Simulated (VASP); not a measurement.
ThPb under changes of volume

One of the cells (29.730 Å³/atom); the others are scaled copies at fixed shape and fractional positions:

```xyz
4
Lattice="-2.2876 2.2876 5.6814 2.2876 -2.2876 5.6814 2.2876 2.2876 -5.6814" Properties=species:S:1:pos:R:3 pbc="T T T"
Th    0.0000    2.2876    2.8407
Th    0.0000    0.0000    0.0000
Pb    2.2876    0.0000    2.8407
Pb    0.0000    0.0000    5.6814
```

```yaml
Program: VASP 6.6.1
Functional: PBE
Potentials_or_basis: VASP PAW PBE potentials, release 64 (Th, Pb_d)
Cutoff: 520 eV
k_mesh: 8 × 8 × 8
Occupations: fermi-dirac, width 0.05 eV
Spin: no spin polarisation
```

| volume (Å³/atom) | energy over the lowest point (meV/atom) | pressure (GPa) |
| --- | --- | --- |
| 27.981 | 92.03 | 9.7 |
| 28.564 | 60.37 | 7.6 |
| 29.730 | ? | ? |
| 30.313 | 6.39 | 2.4 |
| 30.896 | 0.00 | 1.0 |

Problem. What does the run at 29.730 Å³/atom give?

Solution. Energy over the lowest point 18.20 meV/atom; pressure 4.0 GPa.

Worked out: A Birch-Murnaghan fit of order 2 (a polynomial in V^(-2/3)) to the other rows has its minimum at 31.36 Å³/atom, just outside them, with B0 = V·E''(V) = 68 GPa at fixed shape and positions, which overstates the stiffness. It gives 18.19 meV/atom at 29.730 Å³/atom, against the run's 18.20, and -dE/dV = 4.0 GPa, against 4.0.

Energies are extrapolated to zero smearing.

Time and hardware: 5 timed runs behind this (PBE equation of state; inputs of 4 atoms) took 4.8 to 7.8 min of wall time each (median 6.8 min), on one MPI rank of Intel Xeon Platinum 8488C (Sapphire Rapids). Launch command: `mpirun -np 1 vasp_std > vasp.out`. The hosts were shared with other jobs, which can slow a run.
